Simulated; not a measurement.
The system is CuF2.

```
Cu F
1.0
     3.74701    0.00000    0.00000
     0.00000    3.74701    0.00000
     0.00000    0.00000    3.60731
Cu F
1 2
Direct
  0.00000 0.00000 0.00000
  0.00000 0.50000 0.00000
  0.50000 0.00000 0.00000
```

The cell comes from a database or a generator and needn't be the stable form of this composition.

Base run:

| Quantity | Value |
| --- | --- |
| Program | unnamed code |
| Functional | PBEsol |
| Potentials or basis | all-electron LAPW, scalar-relativistic |
| Cutoff | 456 eV (chosen from the basis error) |
| Basis error allowed | 0.002 eV/atom |
| k mesh | 7 × 7 × 7 |
| Occupations | fermi-dirac, width 0.05 eV |
| Spin | no spin polarisation |

Its results: band gap on the k mesh none (metal or under the smearing width); pressure -3.1 GPa.

**Question.** The run is repeated on the same cell with these changes: hubbard terms from none to Cu d U = 6 eV. What comes out?

**Answer.** Band gap on the k mesh none (metal or under the smearing width); pressure -1.9 GPa.

Caveats: an odd number of electrons without spin polarisation forces a metal; a magnetic or distorted state may lie lower; the run has no spin polarisation; semilocal functionals often make such compounds metallic where correlation or magnetic order opens a gap, which also shifts bond lengths (some runs); U is the effective U less J, on atomic orbitals that reach past the spheres (some runs); U without spin polarisation on a metal has little footing (some runs).

Of two timed runs behind this (inputs of 3 atoms), the shorter needed 11 s of wall time and the longer 13 s, on 2 threads of Arm Neoverse V2. Launch command: `dft run input.yaml --threads 2 --pin off --max-ram 8192MiB --backend cpu --events-out ev --progress --plain --runs-dir out`. The hosts were shared, so the times are rough. The program was a development build.
